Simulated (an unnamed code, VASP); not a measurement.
One calculation of CaB, two programs

```
Ca B
1.0
     3.26393    0.00000    0.00000
     0.00000    3.26393    0.00000
     0.00000    0.00000    3.26393
Ca B
1 1
Cartesian
  0.0000 0.0000 0.0000
  1.6320 1.6320 1.6320
```

Alike in both runs: functional PBE; k mesh 14 × 14 × 14; occupations gaussian, width 0.1 eV; no spin polarisation.

The unnamed code relaxed the structure, and its values are those at the end. VASP's run is a single point on that final structure, the one shown.

|  | VASP | unnamed code |
| --- | --- | --- |
| version | VASP 6.6.1 | unnamed code |
| potentials or method | VASP PAW PBE potentials, release 64 (Ca_sv, B) | scalar-relativistic, plane waves, PAW |
| plane-wave cutoff (eV) | 520 | 420 |
| valence electrons in the cell | 13 | 13 |

The unnamed code gave:

- gap on the k mesh at the Fermi level (eV): none
- pressure (GPa): 0.0

Problem. Estimate VASP's values.

Solution. gap on the k mesh at the Fermi level (eV): none; pressure (GPa): 0.2.

A gap of «none» marks a metal or a gap that the smearing closes.
